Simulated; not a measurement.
Input and command of a calculation (plane waves; scalar-relativistic PAW potentials unless the input names others):

```yaml
crystal:
  lattice:
    - [6.1404869106, 0.0, 0.0]
    - [0.0, 4.9436657606, 0.0]
    - [0.0, 0.0, 14.5537207411]
  atoms:
    - { symbol: Cs, position: [0.2500784227, 0.25, 0.8659875894] }
    - { symbol: Cs, position: [0.7500784227, 0.25, 0.6340124106] }
    - { symbol: Cs, position: [0.7499215773, 0.75, 0.1340124106] }
    - { symbol: Cs, position: [0.2499215773, 0.75, 0.3659875894] }
    - { symbol: I, position: [0.749912636, 0.25, 0.367476277] }
    - { symbol: I, position: [0.249912636, 0.25, 0.132523723] }
    - { symbol: I, position: [0.250087364, 0.75, 0.632523723] }
    - { symbol: I, position: [0.750087364, 0.75, 0.867476277] }
basis:
  ecutwfc: 420
kpoints:
  mp_grid: { grid: [4, 4, 2] }
hamiltonian:
  xc: pbe
scf:
  occupations: { method: gaussian, width: 0.02 }
  mixing: { algorithm: broyden, beta: 0.95, ndim: 1, preconditioner: none }
  max_iter: 60
output:
  forces: true
  eigenvalues: true
  stress: true
```

```bash
dft run input.yaml --threads 1 --pin off --max-ram 2560MiB --backend cpu --events-out ev --progress --plain --runs-dir out
```

Abridged log:
```
Basis set: ecut = 420 eV, 8657 PW (Γ), exchange–correlation on 90×72×200 points (8 copies of the dense FFT grid, shifted against one another)
Bands: 63, of which v1, the nominal top of the filled ones, is band 52 counted from 1 (51 counted from 0)
Symmetry: 8 space group operations
k-points: 18 of 32
SCF iter   1: F=—  HF=-52747.010680 eV  |F-HF|=—  |Δ(HF+E_count)|=         —  Δρ=3.20e-4  dr2=7.02e-4  ethr=1.77e-3  ⟨swp⟩=15.3  Hψ=6053  notcnv=0
SCF iter   2: F=—  HF=-52747.013813 eV  |F-HF|=—  |Δ(HF+E_count)|=   3.13e-3  Δρ=2.47e-4  dr2=1.04e-3  ethr=6.75e-7  ⟨swp⟩=3.6  Hψ=2941  notcnv=0  defer=86  κ⁻¹=1.0e0(r=1)
SCF iter   3: F=—  HF=-52747.013546 eV  |F-HF|=—  |Δ(HF+E_count)|=   2.67e-4  Δρ=9.28e-5  dr2=9.10e-5  ethr=6.75e-7  ⟨swp⟩=2.5  Hψ=1992  notcnv=0  defer=86  κ⁻¹=1.0e0(r=1)
SCF iter   4: F=—  HF=-52747.013442 eV  |F-HF|=—  |Δ(HF+E_count)|=   1.04e-4  Δρ=4.05e-5  dr2=1.29e-5  ethr=8.75e-8  ⟨swp⟩=2.0  Hψ=1984  notcnv=0  defer=68  κ⁻¹=1.0e0(r=1)
automatic band count: iteration 4 solves 62 bands in place of 63: the levels show a gap, and the empty bands left out lie too high to hold charge; the band table lists the bands solved (type scf.n_extra_bands for more)
SCF iter   5: F=—  HF=-52747.013439 eV  |F-HF|=—  |Δ(HF+E_count)|=   2.61e-6  Δρ=2.37e-5  dr2=6.55e-6  ethr=1.24e-8  ⟨swp⟩=2.1  Hψ=1987  notcnv=0  defer=68  κ⁻¹=1.0e0(r=1)
SCF iter   6: F=—  HF=-52747.013439 eV  |F-HF|=—  |Δ(HF+E_count)|=   2.14e-7  Δρ=2.21e-5  dr2=8.08e-6  ethr=6.30e-9  ⟨swp⟩=2.9  Hψ=2096  notcnv=0  defer=68  κ⁻¹=1.0e0(r=1)
SCF iter   7: F=—  HF=-52747.013438 eV  |F-HF|=—  |Δ(HF+E_count)|=   1.30e-6  Δρ=1.46e-5  dr2=2.98e-6  ethr=6.30e-9  ⟨swp⟩=2.1  Hψ=1986  notcnv=0  defer=68  κ⁻¹=1.0e0(r=1)
SCF iter   8: F=—  HF=-52747.013437 eV  |F-HF|=—  |Δ(HF+E_count)|=   6.13e-7  Δρ=9.67e-6  dr2=1.06e-6  ethr=2.87e-9  ⟨swp⟩=2.0  Hψ=1984  notcnv=0  defer=68  κ⁻¹=1.0e0(r=1)
SCF iter   9: F=—  HF=-52747.013437 eV  |F-HF|=—  |Δ(HF+E_count)|=   5.49e-8  Δρ=9.88e-6  dr2=1.65e-6  ethr=1.02e-9  ⟨swp⟩=3.0  Hψ=2169  notcnv=0  defer=68  κ⁻¹=1.0e0(r=1)
SCF iter  10: F=—  HF=-52747.013437 eV  |F-HF|=—  |Δ(HF+E_count)|=   2.68e-7  Δρ=6.53e-6  dr2=6.59e-7  ethr=1.02e-9  ⟨swp⟩=2.9  Hψ=2096  notcnv=0  defer=68  κ⁻¹=1.0e0(r=1)
SCF iter  11: F=—  HF=-52747.013437 eV  |F-HF|=—  |Δ(HF+E_count)|=   1.26e-7  Δρ=4.48e-6  dr2=2.25e-7  ethr=6.33e-10  ⟨swp⟩=2.2  Hψ=1989  notcnv=0  defer=68  κ⁻¹=1.0e0(r=1)
SCF iter  12: F=—  HF=-52747.013437 eV  |F-HF|=—  |Δ(HF+E_count)|=   5.26e-9  Δρ=4.21e-6  dr2=2.90e-7  ethr=2.17e-10  ⟨swp⟩=3.0  Hψ=2125  notcnv=0  defer=68  κ⁻¹=1.0e0(r=1)
SCF iter  13: F=—  HF=-52747.013437 eV  |F-HF|=—  |Δ(HF+E_count)|=   3.27e-8  Δρ=3.28e-6  dr2=1.75e-7  ethr=2.17e-10  ⟨swp⟩=2.9  Hψ=2104  notcnv=0  defer=68  κ⁻¹=1.0e0(r=1)
SCF iter  14: F=-52747.013437 eV  HF=-52747.013437 eV  |F-HF|=4.27e-8  |Δ(HF+E_count)|=   3.63e-8  Δρ=2.00e-6  dr2=4.51e-8  ethr=9.62e-11  ⟨swp⟩=11.2  Hψ=5633  notcnv=0
SCF 1 converged in 14 iterations: F = -52747.013437 eV  dr2 = 4.51e-8
SCF converged after 14 iterations
Stability not checked: this state was not tested for a lower state beside it, because the mixer in use, unlike msr1, does not test its closes by its own steps (another_mixer; see scf.mixing.algorithm and scf.lower_state_search)
Free energy (F): -52747.013437 eV
Harris-Foulkes:  -52747.013437 eV  (|F-HF|=4.27e-8)
Internal energy: -52747.013437 eV  (E = F + TS)
E sigma→0 (E₀):  -52747.013437 eV
Fermi energy:    4.436077 eV
--- Forces (eV/Å), atoms counted from 1 ---
  atom   1  Cs    -0.00004519     0.00000000     0.00029980
  atom   2  Cs    -0.00004519     0.00000000    -0.00029980
  atom   3  Cs     0.00004519     0.00000000    -0.00029980
  atom   4  Cs     0.00004519     0.00000000     0.00029980
  atom   5  I      0.00011652     0.00000000     0.00010980
  atom   6  I      0.00011652     0.00000000    -0.00010980
  atom   7  I     -0.00011652     0.00000000    -0.00010980
  atom   8  I     -0.00011652     0.00000000     0.00010980
--- Stress (GPa, compression-positive) ---
        0.029650       0.000000       0.000000
        0.000000       0.001565       0.000000
        0.000000       0.000000       0.004881
  P = ⅓ Tr σ = 0.0120 GPa (0.120 kbar)
```

One setting here is unusual or wrong in general: mixing far too strong (scf.mixing: not typed → {"algorithm": "broyden", "beta": 0.95, "ndim": 1, "preconditioner": "none"}). For this cell it did little harm to the result: the run converged in 14 SCF iterations with an energy at zero smearing within 0.01 meV/atom of the reference's, pressure 0.01 GPa, largest force 0.000 eV/Å, gap on the mesh 3.71 eV. A reference run on usual settings, whose relaxation ended at this geometry, converged, and the end of its own relaxation has pressure 0.01 GPa, largest force 0.000 eV/Å, gap on the mesh 3.71 eV.

It took 24 s on 1 thread of Intel(R) Xeon(R) 6975P-C (Granite Rapids), with other jobs on the host, peak memory 0.78 GiB.